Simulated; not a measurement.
# EuFe2As2 (I4/mmm): single point with PBE

Aim: the single point of EuFe2As2 with PBE.

All numbers are computed with an electronic-structure code; they aren't measurements. Logs are shortened: lines on timing, memory, paths and dates and some standing lists are left out, and cuts for length are marked.

## (1) Starting point

It takes space group I4/mmm (No. 139, tetragonal). Conventional cell: a = 3.906 Å, b = 3.906 Å, c = 12.125 Å, α = 90.00°, β = 90.00°, γ = 90.00°. Eu (site symmetry 4/mmm) is surrounded by 8 As at 3.23 Å and 8 Fe at 3.61 Å. Around As (site symmetry 4mm) lie 4 Fe at 2.38 Å. Around Fe (site symmetry -4m2) lie 4 As at 2.38 Å.

## (2) Single point, PBE, collinear spin, ferromagnetic start

Input file input.yaml:

```yaml
crystal:
  lattice:
    - [-1.9531, 1.9531, 6.06235]
    - [1.9531, -1.9531, 6.06235]
    - [1.9531, 1.9531, -6.06235]
  atoms:
    - { symbol: Eu, position: [0.0, 0.0, 0.0], spin: 8.5 }
    - { symbol: As, position: [0.6375, 0.6375, 0.0] }
    - { symbol: As, position: [0.3625, 0.3625, 0.0] }
    - { symbol: Fe, position: [0.75, 0.25, 0.5], spin: 4.5 }
    - { symbol: Fe, position: [0.25, 0.75, 0.5], spin: 4.5 }
hamiltonian:
  xc: pbe
  pseudopotentials: { kind: paw }
magnetization:
  spin_polarized: true
kpoints:
  mp_grid: { grid: [10, 10, 10] }
scf:
  occupations: { method: fermi_dirac, width: 0.05 }
output:
  forces: true
  stress: true
  eigenvalues: true
  write_density: true
  write_potential: true
  elf: true
  volumetric_format: npy
```

Potentials or basis: built-in PAW.

Run with:

```bash
> dft run input.yaml --threads 2 --pin off --max-ram 5120MiB --backend cpu --events-out ev --progress --plain --runs-dir out
```

The log of the run:

```text
Warning: where an SCF of this run starts from atoms to list the orders of its open shells, Eu (site 0, from 0) starts with 6.32 μB on its 4f shell and 0.68 μB on its 5d shell, in the place of the 8.50 μB that the deck gives it: its open shells can hold no more by Hund's first rule. To start from spheres of the given moment, type scf.initial_density.shell_occupations: []
Warning: where an SCF of this run starts from atoms to list the orders of its open shells, Fe (sites 3, 4, from 0) starts with 4.00 μB on its 3d shell, in the place of the 4.50 μB that the deck gives it: its open shells can hold no more by Hund's first rule. To start from spheres of the given moment, type scf.initial_density.shell_occupations: []
Warning: RAYON_NUM_THREADS=2 ignored (pool sized by the plan → 2); use --threads N
basis.fft_grid_basis auto: the FFT boxes are laid along the combinations [[1, -1, 0], [0, 1, 0], [1, 0, 1]] of the cell's own vectors, 5.524, 6.662 and 3.906 Å long. The dense box has 40×45×27 points. Along the cell's own vectors, as sized, it would have 45×45×45, 1.88 times as many. Of the 16 symmetry operations that the crystal satisfies within crystal.symmetry.tolerance (time reversal apart; of a slab, those that keep its plane) the dense box along the cell's own vectors carries 16, and the one as laid loses 14 of those. basis.fft_grid_basis: typed keeps the cell's own vectors: state it where this run's energies or levels are differenced outside the engine with another run's, or held beside a run that keeps those vectors. Those combinations have planes normal to reciprocal vector 3, as the cell's own vectors have. Each planar average written beside output.write_density, output.write_potential has a row for each plane of the box: 27. The volumetric files lie along those combinations, not along the cell's own vectors: a cube or XSF file states them, and fields.json those of NumPy files.
Engine: dft, x86_64-unknown-linux-gnu
Pseudopotentials: kind: paw
Pseudopotential: Eu, paw, valence charge 17, recommended cutoff 420 eV (normal), Eu.paw
Pseudopotential: As, paw, valence charge 15, recommended cutoff 420 eV (normal), As.paw
Pseudopotential: Fe, paw, valence charge 16, recommended cutoff 420 eV (normal), Fe.paw
Functional definition: PBE
  parameter kappa = 0.804
  parameter beta = 0.06672455060314922
  exchange = pbe_x(kappa = kappa, mu = beta*pi^2/3)
  correlation = pbe_c(beta = beta)
Crystal: 5 atoms, lattice volume = 92.502 Å³
Basis set: ecut = 420 eV, 1849 PW (Γ), FFT grids on a1−a2, a2, a1+a3, exchange–correlation on 80×90×54 points (8 copies of the dense FFT grid, shifted against one another)
Bands: 58, of which v1, the nominal top of the filled ones, is band 40 counted from 1 (39 counted from 0)
Symmetry: 16 space group operations
Space group: I4/mmm (ITA 139), of the structure as read, at distance tolerance 4.5e-5 Å
Magnetic group: BNS 139.531 (UNI 1191), of the structure as read, at distance tolerance 4.5e-5 Å
k-points: 102 of 1000
Non-local potential: Eu, projectors of the file, l = 0: 3, l = 1: 2, l = 2: 2, l = 3: 3
Non-local potential: As, projectors of the file, l = 0: 2, l = 1: 2, l = 2: 3, l = 3: 1
Non-local potential: Fe, projectors of the file, l = 0: 3, l = 1: 2, l = 2: 3, l = 3: 1
PAW form: soft (Blöchl's): semilocal exchange-correlation on the pseudo side does not see the compensation charge
PAW one-centre angular grid: Eu, 590 points (default); XC on 64 Gauss nodes
PAW one-centre angular grid: As, 590 points (default); XC on 64 Gauss nodes
PAW one-centre angular grid: Fe, 590 points (default); XC on 64 Gauss nodes
Initial density: superposition of atomic densities (chi_scale 0.1, normalization cell)
Starting moments: Σ|m| = 17.5 μB on 3 of 5 sites
Initial wavefunctions: pseudopotential atomic-orbital guess
Functional: x = pbe(κ = 0.804, μ = 0.2195149727645171), c = pbe(β = 0.06672455060314922)
iter 1 solved again at ethr=1.49e-3 eV; its pass at ethr=3.10e-3 eV (dr2=1.18e0 eV) is discarded
[... 32 lines left out ...]
SCF iter  26: F=-27442.473200 eV  HF=-27442.473200 eV  |F-HF|=3.97e-8  |Δ(HF+E_count)|=   9.79e-9  Δρ=3.70e-6 (↑3.70e-6 ↓3.33e-6)  dr2=4.27e-8  dr2_m=2.36e-9  M=8.444 μB ∫|m|=8.782 μB  ethr=8.00e-11  ⟨swp⟩=12.7  Hψ=81043  notcnv=0
SCF 1 converged in 26 iterations: F = -27442.473200 eV  dr2 = 4.27e-8
Initial density: read from a saved state, or passed on in memory by an earlier SCF of this step, an earlier step, the calling program or the single point that the run made first
Starting moments: Σ|m| = 17.5 μB on 3 of 5 sites; this step starts from the density that it was given
Initial wavefunctions: those read from a saved state, or passed on in memory by an earlier step or the calling program
iter 1 solved again at ethr=5.41e-11 eV; its pass at ethr=1.27e-6 eV (dr2=4.27e-8 eV) is discarded
SCF iter   1: F=—  HF=-27442.473200 eV  |F-HF|=—  |Δ(HF+E_count)|=         —  Δρ=3.70e-6 (↑3.70e-6 ↓3.33e-6)  dr2=4.27e-8  dr2_m=2.36e-9  M=8.444 μB ∫|m|=8.782 μB  ethr=5.41e-11  ⟨swp⟩=1.0  Hψ=50565  notcnv=0
preconditioner: auto → Kerker (q_TF=auto, 2.657 Å⁻¹)  [metal: Δε(μ)=0.004 eV  Ē_g=9.890 eV  σ=0.050 eV  W_gap=0.02  n_scr=32 (ndim 8)  ℏωp=24.7 eV  f_vac=0.000  D(μ)=5.39/eV (n_scr^D=54)]
spin=Collinear: Kerker preconditioning applied to the charge; magnetization (m = ρ↑ − ρ↓) channel mixes plain (no charge-response kernel on spin).
SCF iter   2: F=—  HF=-27442.481772 eV  |F-HF|=—  |Δ(HF+E_count)|=   8.57e-3  Δρ=1.49e-2 (↑6.39e-3 ↓1.49e-2)  dr2=8.71e-1  dr2_m=6.95e-2  M=10.491 μB ∫|m|=10.968 μB  ethr=1.27e-6  ⟨swp⟩=2.0  Hψ=58493  notcnv=0
SCF iter   3: F=—  HF=-27442.386700 eV  |F-HF|=—  |Δ(HF+E_count)|=   9.51e-2  Δρ=4.95e-3 (↑4.83e-3 ↓4.95e-3)  dr2=7.02e-2  dr2_m=6.19e-3  M=10.575 μB ∫|m|=11.037 μB  ethr=1.27e-6  ⟨swp⟩=2.0  Hψ=40952  notcnv=0
SCF iter   4: F=—  HF=-27442.473373 eV  |F-HF|=—  |Δ(HF+E_count)|=   8.67e-2  Δρ=1.48e-3 (↑1.48e-3 ↓7.14e-4)  dr2=4.43e-3  dr2_m=4.58e-4  M=8.471 μB ∫|m|=8.810 μB  ethr=1.27e-6  ⟨swp⟩=1.0  Hψ=28031  notcnv=0
an SCF towards Hund's moment on open shells that bore less, with the run's symmetry operations kept, reached no lower state that the run goes on to. This is no proof of a minimum
SCF converged after 26 iterations
Magnetization: 8.4440 μB (43.7220 up, 35.2780 down)
Absolute magnetization: 8.7774 μB (∫|ρ↑−ρ↓|, with the PAW one-centre terms)
Spin contamination: 0.0566 ħ² per cell (⟨S²⟩ above its minimum at these occupations)
Per-site moments (μB) at R_I (Å): [(6.778510943712517, 1.3308208867409494), (-0.05437482067652815, 0.9826832312013855), (-0.05437482067652748, 0.9826832312013852), (0.7610381250235391, 0.9826832312013852), (0.7610381250235391, 0.9826832312013852)]
Free energy (F): -27442.473200 eV
Harris-Foulkes:  -27442.473200 eV  (|F-HF|=3.97e-8)
Internal energy: -27442.427312 eV  (E = F + TS)
E sigma→0 (E₀):  -27442.450256 eV
Entropy (-TS):   -0.045888 eV (-9.178 meV/atom)
Fermi energy:    13.891842 eV
--- Per-component energies (eV) ---
  E_band       = -892.960929
  E_kinetic    = 1266.823086
  E_local      = -10793.976986  (includes V_loc(G=0)·N_el)
  E_nonlocal   = -434.909424
  E_hartree    = 5046.543815
  E_xc         = -573.908564
  E_vxc        = -668.438110  (∫ρ·V_xc dr)
  E_paw        = -12790.028633  (= ΣΔE_a)
  E_vpaw       = -355.534866  (= ΣTr[D̂ρ^β])
  E_aug_tail   = 0.001614  (compensation charges beyond the density's cutoff)
  E_ewald      = -9162.972219
  E_smearing   = -0.045888  (= −TS)
  E_closure    = 0.000000  (closes the sum)
  Σ components = -27442.473200   (vs F -27442.473200, Δ=0.00e0)
--- Forces (eV/Å), atoms counted from 1 ---
  atom   1  Eu     0.00000000    -0.00000000     0.00000000
  atom   2  As     0.00000000     0.00000000     0.66510395
  atom   3  As    -0.00000000    -0.00000000    -0.66510395
  atom   4  Fe    -0.00000000     0.00000000     0.00000000
  atom   5  Fe     0.00000000     0.00000000     0.00000000
  max |Σ_I F_I| component: 1.11e-16 eV/Å
--- Stress (GPa, compression-positive) ---
       -6.056879      -0.000000       0.000000
       -0.000000      -6.056879       0.000000
        0.000000      -0.000000      -5.847636
  P = ⅓ Tr σ = -5.9871 GPa (-59.871 kbar)
--- Band table (eV; the first three rows and the last of 204) ---
  k-point 0 ↑: bands = ["-73.2087", "-73.1929", "-39.3585", "-39.3585", "-39.2777", "-39.2777", "-39.2422", "-39.2240", "-27.5173", "-21.6607", "-21.6607", "-21.6594", "-21.6594", "-21.6517", "-21.6501", "-21.6482", "-21.6463", "-21.6385", "-21.6374", "-6.2468", "-6.2120", "-6.2120", "1.3350", "3.1324", "8.0378", "10.1735", "10.3301", "10.3301", "11.2840", "11.2840", "11.3839", "12.5824", "12.7264", "13.3531", "13.3569", "13.3569", "13.3819", "13.3819", "13.4630", "13.5037", "13.5485", "13.5485", "13.5545", "13.6797", "14.2166", "15.9475", "15.9475", "16.0511", "16.6815", "17.6986", "17.8281", "18.4888", "18.6152", "18.6152", "18.9540", "21.9501", "22.8323", "22.8323"]
  k-point 1 ↑: bands = ["-73.2080", "-73.1937", "-39.3594", "-39.3500", "-39.2864", "-39.2769", "-39.2413", "-39.2248", "-27.5151", "-21.6609", "-21.6607", "-21.6596", "-21.6594", "-21.6516", "-21.6498", "-21.6480", "-21.6462", "-21.6385", "-21.6375", "-6.2421", "-6.2378", "-6.2340", "1.4862", "3.1296", "8.2389", "10.0267", "10.2493", "10.3476", "10.8523", "11.3028", "11.4651", "12.6022", "12.7423", "13.1386", "13.2388", "13.2663", "13.3762", "13.3967", "13.5017", "13.5244", "13.5245", "13.5456", "13.5480", "13.6831", "14.2744", "14.9388", "16.2063", "16.4805", "16.6857", "17.8302", "17.8889", "18.5049", "18.5265", "19.5796", "19.8404", "21.8139", "21.8615", "21.9465"]
  k-point 2 ↑: bands = ["-73.2060", "-73.1956", "-39.3620", "-39.3279", "-39.3092", "-39.2750", "-39.2389", "-39.2270", "-27.5094", "-21.6615", "-21.6608", "-21.6602", "-21.6594", "-21.6513", "-21.6489", "-21.6476", "-21.6459", "-21.6385", "-21.6378", "-6.3119", "-6.2913", "-6.2152", "1.8773", "3.1415", "8.6604", "9.5024", "9.9891", "10.4029", "10.4532", "11.2758", "11.6340", "12.5246", "12.7110", "12.7462", "13.0124", "13.0243", "13.3912", "13.4103", "13.5004", "13.5174", "13.5278", "13.5401", "13.5608", "13.6460", "14.2982", "14.3664", "16.0455", "16.7519", "16.8185", "17.4256", "18.1394", "18.2971", "19.0066", "20.5890", "21.1113", "21.2529", "22.0202", "22.3555"]
  k-point 101 ↓: bands = ["-72.3411", "-72.3247", "-38.5201", "-38.5201", "-38.4355", "-38.4355", "-38.3787", "-38.3597", "-24.4609", "-21.6734", "-21.6734", "-21.6717", "-21.6717", "-21.6667", "-21.6611", "-21.6609", "-21.6585", "-21.6514", "-21.6507", "-4.0398", "-3.8967", "-3.8967", "1.9370", "2.3388", "9.2295", "10.1314", "10.6885", "10.6885", "11.5071", "11.5071", "11.7747", "12.8838", "13.0811", "14.1516", "14.2897", "14.3503", "14.3503", "14.7394", "15.4275", "16.3373", "16.3373", "17.3647", "17.4975", "17.8914", "17.8914", "18.0627", "18.2814", "18.3111", "18.3111", "18.8313", "19.2033", "19.6419", "19.9572", "19.9572", "20.0716", "20.7750", "20.7750", "20.9341"]
```

Wall time 4.3 min (2 threads of Intel Xeon at 2.70GHz, shared host); peak memory 2.9 GiB.

What came out:

* Free energy: -27442.4732 eV
* Pressure: -6.0 GPa
* Largest force: 0.665 eV/Å
* Band gap on the k mesh: none (metal or under the smearing width)
* Net moment: 8.44 μB per cell
* Absolute moment: 8.78 μB per cell
* Site moments: Eu +6.78; As -0.05; Fe +0.76 μB

Forces in eV/Å, atoms in the order of the input:
```
Eu   0.000  0.000  0.000
As   0.000  0.000  0.665
As   0.000  0.000 -0.665
Fe   0.000  0.000  0.000
Fe   0.000  0.000  0.000
```

Stress tensor (GPa, compression positive):
```
-6.06  0.00  0.00
 0.00 -6.06  0.00
 0.00  0.00 -5.85
```

Caveat: spin-orbit coupling is left out, which moves the levels of the heavy elements; without U or exact exchange the f levels are misplaced, which can close gaps and shift moments and volumes; only a ferromagnetic start was run, and an antiferromagnetic order may lie lower in energy.
